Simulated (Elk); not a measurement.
# Band table of LaHg, speed of light × 0.85

```yaml
crystal:
  lattice:
    - [3.86400, 0.00000, 0.00000]
    - [0.00000, 3.86400, 0.00000]
    - [0.00000, 0.00000, 3.86400]
  atoms:
    - { symbol: La, position: [0.50000, 0.50000, 0.50000] }
    - { symbol: Hg, position: [0.00000, 0.00000, 0.00000] }
```

The cell is entry 1537926 of the Crystallography Open Database, unrelaxed.

All numbers are LDA results (with spin–orbit coupling) from Elk 11.2.3 (with local patches), with a Γ-centred 8×8×8 k mesh, Fermi–Dirac smearing of 0.054 eV, R·Kmax = 7.5, lmax = 8, sphere radii La 3.00, Hg 3.00 bohr, no spin polarisation. Methods: all-electron APW+lo with Dirac cores.

This run: speed of light scaled by 0.85.

The speed of light is scaled for the sake of the experiment; factors under 1 make relativity stronger than in nature.

Elk adds spin–orbit coupling in a second variation, which leaves splittings of heavy p states low (gaps of thallium halides came out 0.2 eV above those of Dirac's equation). Elk's basis wasn't converged run by run.

Path points, in fractions of the reciprocal vectors: Γ (0.000, 0.000, 0.000), X (0.000, 0.500, 0.000), M (0.500, 0.500, 0.000), R (0.500, 0.500, 0.500). The distance column jumps between branches of the path. Levels in eV from the Fermi level; bands 9 to 58, counted from the lowest band of the run. The gap is zero.

```
# k(1/Å) point b9 b10 b11 b12 b13 b14 b15 b16 b17 b18 b19 b20 b21 b22 b23 b24 b25 b26 b27 b28 b29 b30 b31 b32 b33 b34 b35 b36 b37 b38 b39 b40 b41 b42 b43 b44 b45 b46 b47 b48 b49 b50 b51 b52 b53 b54 b55 b56 b57 b58
0.000 Γ -19.24 -19.24 -15.85 -15.85 -15.85 -15.85 -8.22 -8.22 -8.21 -8.21 -8.00 -8.00 -5.94 -5.94 -5.93 -5.93 -5.58 -5.58 0.01 0.01 0.01 0.01 1.67 1.67 1.84 1.84 1.84 1.84 1.96 1.96 2.20 2.20 2.20 2.20 2.41 2.41 4.18 4.18 4.18 4.18 4.28 4.28 4.50 4.50 5.85 5.85 5.85 5.85 5.95 5.95
0.163 - -19.25 -19.25 -15.90 -15.90 -15.85 -15.85 -8.21 -8.21 -8.19 -8.19 -7.85 -7.85 -5.92 -5.92 -5.91 -5.91 -5.58 -5.58 -0.01 -0.01 0.03 0.03 1.53 1.53 1.76 1.76 1.83 1.83 1.97 1.97 2.18 2.18 2.19 2.19 2.41 2.41 3.45 3.45 3.79 3.79 4.29 4.29 4.31 4.31 5.61 5.61 6.56 6.56 7.31 7.31
0.325 - -19.28 -19.28 -16.04 -16.04 -15.83 -15.83 -8.20 -8.20 -8.14 -8.14 -7.43 -7.43 -5.89 -5.89 -5.82 -5.82 -5.58 -5.58 -0.30 -0.30 -0.06 -0.06 1.33 1.33 1.55 1.55 1.75 1.75 1.99 1.99 2.11 2.11 2.22 2.22 2.41 2.41 2.91 2.91 3.08 3.08 3.87 3.87 4.21 4.21 6.64 6.64 7.74 7.74 8.54 8.54
0.488 - -19.33 -19.33 -16.19 -16.19 -15.82 -15.82 -8.18 -8.18 -8.09 -8.09 -6.84 -6.84 -5.85 -5.85 -5.69 -5.69 -5.58 -5.58 -1.32 -1.32 -0.14 -0.14 1.07 1.07 1.51 1.51 1.66 1.66 1.99 1.99 2.04 2.04 2.28 2.28 2.40 2.40 2.63 2.63 2.70 2.70 4.12 4.12 4.13 4.13 7.75 7.75 8.98 8.98 9.22 9.22
0.650 - -19.37 -19.37 -16.30 -16.30 -15.81 -15.81 -8.17 -8.17 -8.05 -8.05 -6.31 -6.31 -5.82 -5.82 -5.58 -5.58 -5.41 -5.41 -2.44 -2.44 -0.20 -0.20 0.75 0.75 1.22 1.22 1.87 1.87 1.96 1.96 2.05 2.05 2.32 2.32 2.39 2.39 2.53 2.53 2.59 2.59 4.06 4.06 4.92 4.92 8.68 8.68 9.24 9.24 9.32 9.32
0.813 X -19.38 -19.38 -16.33 -16.33 -15.80 -15.80 -8.17 -8.17 -8.04 -8.04 -6.13 -6.13 -5.81 -5.81 -5.58 -5.58 -5.13 -5.13 -3.01 -3.01 -0.22 -0.22 0.63 0.63 1.09 1.09 1.93 1.93 1.95 1.95 2.06 2.06 2.34 2.34 2.38 2.38 2.51 2.51 2.56 2.56 4.03 4.03 5.51 5.51 8.61 8.61 9.11 9.11 9.55 9.55
0.976 - -19.39 -19.39 -16.34 -16.34 -15.83 -15.83 -8.17 -8.17 -8.05 -8.05 -6.16 -6.16 -5.81 -5.81 -5.62 -5.62 -5.16 -5.16 -2.78 -2.78 -0.07 -0.07 0.66 0.66 1.12 1.12 1.94 1.94 2.02 2.02 2.07 2.07 2.35 2.35 2.40 2.40 2.51 2.51 2.57 2.57 3.94 3.94 5.52 5.52 7.78 7.78 9.10 9.10 9.56 9.56
1.138 - -19.42 -19.42 -16.35 -16.35 -15.89 -15.89 -8.18 -8.18 -8.08 -8.08 -6.25 -6.25 -5.79 -5.79 -5.70 -5.70 -5.23 -5.23 -2.16 -2.16 0.33 0.33 0.61 0.61 1.32 1.32 1.93 1.93 2.03 2.03 2.17 2.17 2.34 2.34 2.46 2.46 2.49 2.49 2.58 2.58 3.67 3.67 5.51 5.51 6.50 6.50 8.50 8.50 9.35 9.35
1.301 - -19.45 -19.45 -16.39 -16.39 -15.93 -15.93 -8.21 -8.21 -8.11 -8.11 -6.41 -6.41 -5.86 -5.86 -5.61 -5.61 -5.27 -5.27 -1.33 -1.33 0.45 0.45 0.83 0.83 1.62 1.62 1.92 1.92 1.95 1.95 2.34 2.34 2.38 2.38 2.48 2.48 2.57 2.57 2.63 2.63 3.36 3.36 5.40 5.40 5.47 5.47 7.85 7.85 8.48 8.48
1.463 - -19.47 -19.47 -16.43 -16.43 -15.94 -15.94 -8.25 -8.25 -8.14 -8.14 -6.55 -6.55 -5.95 -5.95 -5.51 -5.51 -5.25 -5.25 -0.47 -0.47 0.30 0.30 0.94 0.94 1.80 1.80 1.90 1.90 1.95 1.95 2.43 2.43 2.47 2.47 2.49 2.49 2.65 2.65 2.84 2.84 3.10 3.10 4.69 4.69 5.48 5.48 7.51 7.51 7.90 7.90
1.626 M -19.48 -19.48 -16.44 -16.44 -15.94 -15.94 -8.26 -8.26 -8.14 -8.14 -6.60 -6.60 -5.97 -5.97 -5.47 -5.47 -5.22 -5.22 0.04 0.04 0.39 0.39 0.56 0.56 1.85 1.85 1.95 1.95 1.98 1.98 2.47 2.47 2.48 2.48 2.56 2.56 2.70 2.70 2.99 2.99 3.01 3.01 4.45 4.45 5.57 5.57 7.24 7.24 7.94 7.94
1.818 - -19.47 -19.47 -16.42 -16.42 -15.94 -15.94 -8.24 -8.24 -8.13 -8.13 -6.53 -6.53 -5.94 -5.94 -5.51 -5.51 -5.28 -5.28 -0.54 -0.54 0.27 0.27 1.01 1.01 1.79 1.79 1.91 1.91 1.92 1.92 2.42 2.42 2.45 2.45 2.48 2.48 2.63 2.63 2.86 2.86 3.09 3.09 4.73 4.73 5.43 5.43 7.54 7.54 7.96 7.96
2.009 - -19.43 -19.43 -16.34 -16.34 -15.94 -15.94 -8.20 -8.20 -8.12 -8.12 -6.45 -6.45 -5.85 -5.85 -5.59 -5.59 -5.45 -5.45 -1.10 -1.10 0.34 0.34 0.97 0.97 1.63 1.63 1.79 1.79 1.95 1.95 2.30 2.30 2.33 2.33 2.45 2.45 2.57 2.57 2.73 2.73 3.31 3.31 5.00 5.00 5.22 5.22 8.16 8.16 8.76 8.76
2.201 - -19.36 -19.36 -16.20 -16.20 -15.92 -15.92 -8.17 -8.17 -8.12 -8.12 -6.67 -6.67 -5.83 -5.83 -5.68 -5.68 -5.60 -5.60 -0.94 -0.94 0.32 0.32 0.70 0.70 1.53 1.53 1.74 1.74 1.99 1.99 2.19 2.19 2.27 2.27 2.43 2.43 2.62 2.62 2.75 2.75 3.61 3.61 4.98 4.98 5.12 5.12 8.58 8.58 9.74 9.74
2.393 - -19.30 -19.30 -16.05 -16.05 -15.89 -15.89 -8.18 -8.18 -8.15 -8.15 -7.26 -7.26 -5.87 -5.87 -5.81 -5.81 -5.59 -5.59 -0.25 -0.25 0.19 0.19 0.70 0.70 1.63 1.63 1.78 1.78 1.99 1.99 2.14 2.14 2.23 2.23 2.42 2.42 2.79 2.79 2.97 2.97 3.92 3.92 4.92 4.92 5.15 5.15 7.68 7.68 10.10 10.10
2.584 - -19.25 -19.25 -15.91 -15.91 -15.86 -15.86 -8.20 -8.20 -8.19 -8.19 -7.79 -7.79 -5.91 -5.91 -5.90 -5.90 -5.58 -5.58 0.00 0.00 0.06 0.06 1.39 1.39 1.77 1.77 1.82 1.82 1.97 1.97 2.16 2.16 2.21 2.21 2.41 2.41 3.29 3.29 3.62 3.62 4.19 4.19 4.81 4.81 5.26 5.26 6.45 6.45 7.95 7.95
2.776 Γ -19.24 -19.24 -15.85 -15.85 -15.85 -15.85 -8.22 -8.22 -8.21 -8.21 -8.00 -8.00 -5.94 -5.94 -5.93 -5.93 -5.58 -5.58 0.01 0.01 0.01 0.01 1.67 1.67 1.84 1.84 1.84 1.84 1.96 1.96 2.20 2.20 2.20 2.20 2.41 2.41 4.18 4.18 4.18 4.18 4.28 4.28 4.50 4.50 5.85 5.85 5.85 5.85 5.95 5.95
2.977 - -19.25 -19.25 -15.90 -15.90 -15.88 -15.88 -8.19 -8.19 -8.19 -8.19 -7.77 -7.77 -5.91 -5.91 -5.90 -5.90 -5.58 -5.58 0.02 0.03 0.06 0.06 1.34 1.34 1.77 1.77 1.81 1.81 1.98 1.98 2.15 2.15 2.22 2.22 2.41 2.41 3.21 3.21 3.82 3.82 3.87 3.87 4.94 4.94 5.45 5.45 6.17 6.17 8.20 8.20
3.178 - -19.31 -19.31 -16.01 -16.01 -15.96 -15.96 -8.17 -8.17 -8.15 -8.15 -7.20 -7.20 -5.84 -5.84 -5.83 -5.83 -5.60 -5.60 0.05 0.05 0.21 0.21 0.53 0.53 1.51 1.51 1.61 1.61 2.03 2.03 2.13 2.13 2.26 2.26 2.42 2.42 2.75 2.75 3.19 3.19 3.22 3.22 5.04 5.04 6.11 6.11 6.77 6.77 10.97 10.97
3.379 - -19.38 -19.38 -16.12 -16.12 -16.07 -16.07 -8.15 -8.15 -8.11 -8.11 -6.54 -6.54 -5.76 -5.76 -5.75 -5.75 -5.68 -5.68 -0.17 -0.17 0.31 0.31 0.32 0.32 1.27 1.27 1.29 1.29 2.08 2.08 2.17 2.17 2.34 2.34 2.42 2.42 2.67 2.67 2.84 2.84 2.94 2.94 4.75 4.75 6.89 6.89 7.40 7.40 10.33 10.33
3.581 - -19.45 -19.45 -16.22 -16.22 -16.19 -16.19 -8.15 -8.15 -8.05 -8.05 -6.00 -6.00 -5.83 -5.83 -5.65 -5.65 -5.62 -5.62 -0.83 -0.83 -0.29 -0.29 0.72 0.72 1.56 1.56 1.59 1.59 2.04 2.04 2.25 2.25 2.43 2.43 2.43 2.43 2.83 2.83 2.96 2.96 3.00 3.00 3.88 3.88 7.54 7.54 7.93 7.93 9.21 9.21
3.782 - -19.51 -19.51 -16.30 -16.30 -16.29 -16.29 -8.10 -8.10 -8.01 -8.01 -5.87 -5.87 -5.57 -5.57 -5.53 -5.53 -5.41 -5.41 -1.62 -1.62 -1.09 -1.09 0.29 0.29 1.84 1.84 1.88 1.88 2.05 2.05 2.28 2.28 2.45 2.45 2.46 2.46 2.87 2.87 3.62 3.62 3.73 3.73 4.05 4.05 7.90 7.90 8.21 8.21 9.16 9.16
3.983 - -19.55 -19.55 -16.36 -16.36 -16.36 -16.36 -8.00 -8.00 -7.96 -7.96 -5.80 -5.80 -5.39 -5.39 -5.39 -5.39 -4.87 -4.87 -2.24 -2.24 -1.69 -1.69 -1.16 -1.16 1.96 1.96 1.97 1.97 2.19 2.19 2.27 2.27 2.48 2.48 2.49 2.49 2.75 2.75 4.75 4.75 4.90 4.90 5.70 5.70 7.52 7.52 7.85 7.85 9.36 9.36
4.184 R -19.56 -19.56 -16.38 -16.38 -16.38 -16.38 -7.95 -7.95 -7.94 -7.94 -5.77 -5.77 -5.33 -5.33 -5.32 -5.32 -4.41 -4.41 -2.57 -2.57 -1.92 -1.92 -1.92 -1.92 2.00 2.00 2.00 2.00 2.24 2.24 2.28 2.28 2.51 2.51 2.51 2.51 2.73 2.73 5.75 5.75 5.75 5.75 6.46 6.46 7.22 7.22 7.22 7.22 9.38 9.38
4.376 - -19.55 -19.55 -16.38 -16.38 -16.35 -16.35 -8.00 -8.00 -7.97 -7.97 -5.80 -5.80 -5.41 -5.41 -5.37 -5.37 -4.83 -4.83 -2.26 -2.26 -1.72 -1.72 -1.22 -1.22 1.95 1.95 1.97 1.97 2.19 2.19 2.26 2.26 2.48 2.48 2.49 2.49 2.75 2.75 4.65 4.65 5.03 5.03 6.39 6.39 6.59 6.59 8.16 8.16 9.39 9.39
4.567 - -19.51 -19.51 -16.36 -16.36 -16.24 -16.24 -8.10 -8.10 -8.00 -8.00 -5.90 -5.90 -5.65 -5.65 -5.52 -5.52 -5.19 -5.19 -1.73 -1.73 -1.24 -1.24 0.32 0.32 1.82 1.82 1.92 1.92 2.07 2.07 2.28 2.28 2.45 2.45 2.47 2.47 2.86 2.86 3.44 3.44 3.77 3.77 5.23 5.23 6.30 6.30 9.12 9.12 9.68 9.68
4.759 - -19.47 -19.47 -16.35 -16.35 -16.10 -16.10 -8.17 -8.17 -8.04 -8.04 -6.10 -6.10 -5.79 -5.79 -5.66 -5.66 -5.25 -5.25 -1.45 -1.45 -0.71 -0.71 1.31 1.31 1.61 1.61 1.85 1.85 1.96 1.96 2.29 2.29 2.38 2.38 2.47 2.47 2.76 2.76 3.20 3.20 3.56 3.56 3.85 3.85 6.00 6.00 8.85 8.85 9.39 9.39
4.951 - -19.43 -19.43 -16.34 -16.34 -15.96 -15.96 -8.18 -8.18 -8.06 -8.06 -6.18 -6.18 -5.81 -5.81 -5.70 -5.70 -5.24 -5.24 -1.98 -1.98 -0.04 -0.04 0.55 0.55 1.79 1.79 1.94 1.94 1.98 1.98 2.22 2.22 2.33 2.33 2.49 2.49 2.58 2.58 2.72 2.72 3.42 3.42 5.41 5.41 5.71 5.71 8.83 8.83 9.24 9.24
5.142 - -19.40 -19.40 -16.34 -16.34 -15.84 -15.84 -8.17 -8.17 -8.05 -8.05 -6.16 -6.16 -5.82 -5.82 -5.63 -5.63 -5.17 -5.17 -2.70 -2.70 -0.02 -0.02 0.53 0.53 1.27 1.27 1.94 1.94 2.03 2.03 2.07 2.07 2.34 2.34 2.41 2.41 2.50 2.50 2.57 2.57 3.87 3.87 5.54 5.54 7.47 7.47 8.96 8.96 9.65 9.65
5.334 X -19.38 -19.38 -16.33 -16.33 -15.80 -15.80 -8.17 -8.17 -8.04 -8.04 -6.13 -6.13 -5.81 -5.81 -5.58 -5.58 -5.13 -5.13 -3.01 -3.01 -0.22 -0.22 0.63 0.63 1.09 1.09 1.93 1.93 1.95 1.95 2.06 2.06 2.34 2.34 2.38 2.38 2.51 2.51 2.56 2.56 4.03 4.03 5.51 5.51 8.61 8.61 9.11 9.11 9.55 9.55
6.484 R -19.56 -19.56 -16.38 -16.38 -16.38 -16.38 -7.95 -7.95 -7.94 -7.94 -5.77 -5.77 -5.33 -5.33 -5.32 -5.32 -4.41 -4.41 -2.57 -2.57 -1.92 -1.92 -1.92 -1.92 2.00 2.00 2.00 2.00 2.24 2.24 2.28 2.28 2.51 2.51 2.51 2.51 2.73 2.73 5.75 5.75 5.75 5.75 6.46 6.46 7.22 7.22 7.22 7.22 9.38 9.38
6.687 - -19.55 -19.55 -16.39 -16.39 -16.33 -16.33 -8.00 -8.00 -7.97 -7.97 -5.80 -5.80 -5.48 -5.48 -5.35 -5.35 -4.84 -4.84 -2.20 -2.20 -1.68 -1.68 -1.17 -1.17 1.93 1.93 1.98 1.98 2.18 2.18 2.26 2.26 2.48 2.48 2.48 2.48 2.75 2.75 4.25 4.25 5.71 5.71 6.20 6.20 6.52 6.52 7.61 7.61 9.65 9.65
6.890 - -19.51 -19.51 -16.41 -16.41 -16.18 -16.18 -8.11 -8.11 -8.04 -8.04 -6.00 -6.00 -5.87 -5.87 -5.40 -5.40 -5.13 -5.13 -1.46 -1.46 -1.02 -1.02 0.39 0.39 1.63 1.63 1.96 1.96 2.06 2.06 2.29 2.29 2.46 2.46 2.47 2.47 2.87 2.87 2.92 2.92 5.08 5.08 5.18 5.18 5.65 5.65 7.83 7.83 9.33 9.33
7.094 - -19.48 -19.48 -16.43 -16.43 -16.01 -16.01 -8.22 -8.22 -8.11 -8.11 -6.45 -6.45 -5.94 -5.94 -5.45 -5.45 -5.20 -5.20 -0.51 -0.51 -0.14 -0.14 0.89 0.89 1.59 1.59 1.95 1.95 1.99 1.99 2.39 2.39 2.45 2.45 2.48 2.48 2.62 2.62 3.52 3.52 3.82 3.82 3.83 3.83 5.59 5.59 7.91 7.91 8.25 8.25
7.297 M -19.48 -19.48 -16.44 -16.44 -15.94 -15.94 -8.26 -8.26 -8.14 -8.14 -6.60 -6.60 -5.97 -5.97 -5.47 -5.47 -5.22 -5.22 0.04 0.04 0.39 0.39 0.56 0.56 1.85 1.85 1.95 1.95 1.98 1.98 2.47 2.47 2.48 2.48 2.56 2.56 2.70 2.70 2.99 2.99 3.01 3.01 4.45 4.45 5.57 5.57 7.24 7.24 7.94 7.94
```

The Elk run behind this (2 atoms in its input) needed 59 s of wall time on one thread of Arm Neoverse V2. Command: `OMP_NUM_THREADS=1 elk`. The host was shared with other jobs, which can slow a run.
